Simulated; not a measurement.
# Structures of SiO$_{2}$: which is lowest?

Plane-wave DFT with scalar-relativistic PAW potentials, cutoff 420 eV, Γ-centred meshes chosen by cell and gap, Gaussian smearing with energies taken to zero width. Every cell was relaxed (cell and atoms) in a run of its own, within the symmetry of its start. Functional: PBE+D3(BJ).

Relaxed structures (starts from databases or built by putting these elements on another compound's sites):
A. I-42d, 6 atoms in the computed cell, a = 4.900 Å, c = 7.336 Å; sites (symmetry × multiplicity) Si -4.. × 4, O .2. × 8; start: database
B. R32, 9 atoms in the computed cell, a = 7.956 Å, c = 7.901 Å; sites (symmetry × multiplicity) Si .2 × 9, O .2 × 9 + .2 × 9; start: database
C. P3_221, 9 atoms in the computed cell, a = 4.918 Å, c = 5.423 Å; sites (symmetry × multiplicity) Si .2. × 3, O 1 × 6; start: database
D. Ibam, 6 atoms in the computed cell, a = 5.704 Å, b = 5.778 Å, c = 4.719 Å; sites (symmetry × multiplicity) Si 222 × 4, O ..m × 8; start: database
E. Fd-3m, 6 atoms in the computed cell, a = 7.445 Å; sites (symmetry × multiplicity) Si -43m × 8, O .-3m × 16; start: database
F. P4_12_12, 12 atoms in the computed cell, a = 4.944 Å, c = 6.816 Å; sites (symmetry × multiplicity) Si ..2 × 4, O 1 × 8; start: database

Rank them by energy. Could pressure change the order?

```csv
structure,group,E − E(lowest) (meV/atom),V (Å³/atom),gap on mesh (eV)
C,P3_221,0.0,12.62,5.83
F,P4_12_12,11.7,13.88,5.65
A,I-42d,13.8,14.68,5.92
E,Fd-3m,46,17.19,5.40
B,R32,49,16.04,5.58
D,Ibam,402,12.96,4.82
```

C is lowest, 12 meV/atom under F. The lowest is also the densest of these, so pressure wouldn't bring one of the others in at first order. Other structures may lie lower than all of these, and vibrations aren't counted.

Cost: 6 timed runs behind this (PBE+D3(BJ) cell relaxation; inputs of 6 to 12 atoms) needed 9.8 to 80 s of wall time each (median 50 s), on 1 to 4 threads of various Arm Neoverse and Intel Xeon processors (where recorded). Launch command of the longest: `dft run input.yaml --threads 1 --pin off --max-ram 2560MiB --backend cpu --events-out ev --progress --plain --runs-dir out`. Some hosts were shared with other jobs. The program was a development build.
